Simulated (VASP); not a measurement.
The system is Te2Pd (Merenskyite).

```
CELL_PARAMETERS angstrom
4.03650 0.00000 0.00000
-2.01825 3.49571 0.00000
0.00000 0.00000 5.12620
ATOMIC_POSITIONS crystal
Te 0.66667 0.33333 0.75000
Te 0.33333 0.66667 0.25000
Pd 0.00000 0.00000 0.00000
```

| Quantity | Value |
| --- | --- |
| Program | VASP 6.6.1 |
| Task | single point |
| Functional | PBE |
| Potentials or basis | VASP PAW PBE potentials, release 64 (Te, Pd) |
| Cutoff | 520 eV |
| k mesh | 8 × 8 × 5 |
| Occupations | fermi-dirac, width 0.05 eV |
| Spin | no spin polarisation |

On this cell: pressure 6.7 GPa; largest force 0.944 eV/Å; band gap on the k mesh none (metal or under the smearing width).

The same run follows on a disturbed copy (atoms moved at random, drawn with an rms of 0.05 Å):

```xyz
3
Lattice="4.0365 0.0000 0.0000 -2.0183 3.4957 0.0000 0.0000 0.0000 5.1262" Properties=species:S:1:pos:R:3 pbc="T T T"
Te    2.0611    1.1693    3.8206
Te    0.0439    2.2903    1.3198
Pd   -0.0014   -0.0163    0.0462
```

What changes?

The energy (extrapolated to zero smearing) moves by -10.1 meV/atom; pressure 5.6 GPa; largest force 0.883 eV/Å; band gap on the k mesh none (metal or under the smearing width).

Forces on the atoms (eV/Å):
```
Te  -0.212 -0.059 -0.490
Te  -0.255  0.098  0.840
Pd   0.468 -0.039 -0.350
```

Stress tensor (GPa, compression positive):
```
 5.62  0.12 -0.09
 0.12  6.38  0.45
-0.09  0.45  4.74
```

Caveats: the cell's inner coordinates are idealised or old, which leaves forces on the atoms.

Of two timed runs behind this (PBE single point; inputs of 3 atoms), the shorter took 80 s of wall time and the longer 4.3 min, on one MPI rank of AMD EPYC 7R43 (Zen 3). Launch command: `mpirun -np 1 vasp_std > vasp.out`. The hosts were shared with other jobs, which can slow a run.
